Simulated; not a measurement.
## What is wrong with this input? (SbAs)

Intended: SbAs, PBE, plane waves and PAW. The input:

```yaml
crystal:
  lattice:
    - [2.0327141219, 1.1735880455, 3.7165943]
    - [-2.0327141219, 1.1735880455, 3.7165943]
    - [0.0, -2.3471760909, 3.7165943]
  atoms:
    - { symbol: Sb, position: [0.22909841, 0.22909841, 0.22909841] }
    - { symbol: As, position: [0.77089959, 0.77089959, 0.77089959] }
basis:
  ecutwfc: 420
kpoints:
  mp_grid: { grid: [12, 12, 12] }
hamiltonian:
  xc: pbe
  hubbard: { sites: [{ species: Fe, l: d, u_eff: 4.0 }] }
scf:
  occupations: { method: gaussian, width: 0.1 }
output:
  forces: true
  stress: true
  eigenvalues: true
```

Output, shortened:

```text
Error: inconsistent input (hamiltonian.hubbard.sites[].species, crystal.atoms): hamiltonian.hubbard: Fe is not a species of this cell
```

Question: What is wrong, and how is it cured?

Answer: The fault is a Hubbard U on a species that isn't in the cell. The entry names no atom of the cell. The cure is the entry removed.

Fix:

```diff
 hamiltonian:
-  hubbard: { sites: [{ species: Fe, l: d, u_eff: 4.0 }] }
```

With the mended input the run converges and gives a pressure of 1.19 GPa, a largest force of 0.171 eV/Å, no gap.